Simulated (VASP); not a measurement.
ScSi:

```xyz
4
Lattice="1.9970 -4.9535 0.0000 1.9970 4.9535 0.0000 0.0000 0.0000 3.6674" Properties=species:S:1:pos:R:3 pbc="T T T"
Sc    1.9970   -3.5744    0.9169
Sc    1.9970    3.5744    2.7506
Si    1.9970   -0.7981    0.9169
Si    1.9970    0.7981    2.7506
```

The cell is a database's computed one.

| Property | Result |
| --- | --- |
| Program | VASP 6.6.1 |
| Task | single point |
| Functional | PBE |
| Potentials or basis | VASP PAW PBE potentials, release 64 (Sc_sv, Si) |
| Cutoff | 520 eV |
| k mesh | 7 × 7 × 7 |
| Occupations | fermi-dirac, width 0.05 eV |
| Spin | no spin polarisation |

On this cell: pressure 0.2 GPa; largest force 0.069 eV/Å; band gap on the k mesh none (metal or under the smearing width).

The same run follows on a disturbed copy (atoms moved at random, drawn with an rms of 0.05 Å):

```
Sc Si
1.0
     1.99696   -4.95349    0.00000
     1.99696    4.95349    0.00000
     0.00000    0.00000    3.66745
Sc Si
2 2
Direct
  0.87407 0.15928 0.25354
  0.14582 0.86295 0.74379
  0.56769 0.41171 0.24186
  0.43305 0.58839 0.74360
```

Problem. What changes?

Solution. The energy (extrapolated to zero smearing) moves by +10.9 meV/atom; pressure 0.4 GPa; largest force 0.593 eV/Å; band gap on the k mesh none (metal or under the smearing width).

Forces on the atoms (eV/Å):
```
Sc  -0.370 -0.170 -0.250
Sc  -0.206  0.122  0.014
Si   0.465 -0.349  0.119
Si   0.111  0.397  0.117
```

Stress tensor (GPa, compression positive):
```
-0.54 -0.18  0.07
-0.18  0.98 -0.40
 0.07 -0.40  0.85
```

Time and hardware: of two timed runs behind this (PBE single point; inputs of 4 atoms), the shorter took 1.7 min of wall time and the longer 5 min, on one MPI rank of Intel Xeon Platinum 8488C (Sapphire Rapids). Launch command: `mpirun -np 1 vasp_std > vasp.out`. The hosts were shared with other jobs, which can slow a run.
